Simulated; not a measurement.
# TaRu: strain energy, fitted

TaRu, P4/mmm, a = 3.023 Å, c = 3.387 Å. The structure is a COD entry; whether it is the stable form wasn't checked. The program: PBEsol, PAW, 420 eV, Γ-centred 18×18×16 mesh on 2 atoms, Gaussian smearing 0.10 eV; no spin polarisation. Series: shear of c along a, cell held, atoms fixed by symmetry; x is the strain in per cent (engineering shear). y is the free energy over the unstrained cell, V0 = 15.482 Å³/atom. Symmetry makes y even in x.

| x (%) | y (meV/atom) |
| --- | --- |
| 0.0 | 0.00 |
| 1.5 | 0.77 |
| 3.0 | 3.05 |
| 4.5 | 6.86 |
| 6.0 | 12.29 |
| 9.0 | ? |

Task: Fit y = c2 x² + c4 x⁴ to the other rows, turn c2 into a modulus, and predict the missing energy.

Result: Least squares on the rows shown. y = 0.33664 x² + 0.00012991 x⁴. In eV per unit strain² c2 is 3.366; this is the shear stiffness (E = ½ C V0 γ²): 2 × 3.366 × 160.2 / (15.482) = 70 GPa. At x = 9.0 the fit asked for gives 28.12 meV/atom. The run gave 28.46 meV/atom, so the fit is 0.34 meV/atom too low, 1.2 % of the span of the series, against an rms of 0.009 meV/atom on the fitted rows. The row lies outside the fitted range. With a term in x⁶ added, a fit to the same known rows predicts 29.94 meV/atom, which misses by about as much or more on the other side: the known rows don't fix the higher terms.

Spin–orbit coupling is left out, which can shift energies with elements as heavy as these.

Run times: 6 of the runs behind this (PBEsol single point; inputs of 2 atoms) needed 31 to 42 s of wall time each (median 39 s), on one thread of Arm Neoverse N1 or Intel Xeon Platinum 8375C (Ice Lake). Launch command of the longest: `dft run input.yaml --threads 1 --pin off --max-ram 2560MiB --backend cpu --events-out ev --progress --plain --runs-dir out`. The hosts were shared with other jobs. The program was a development build.
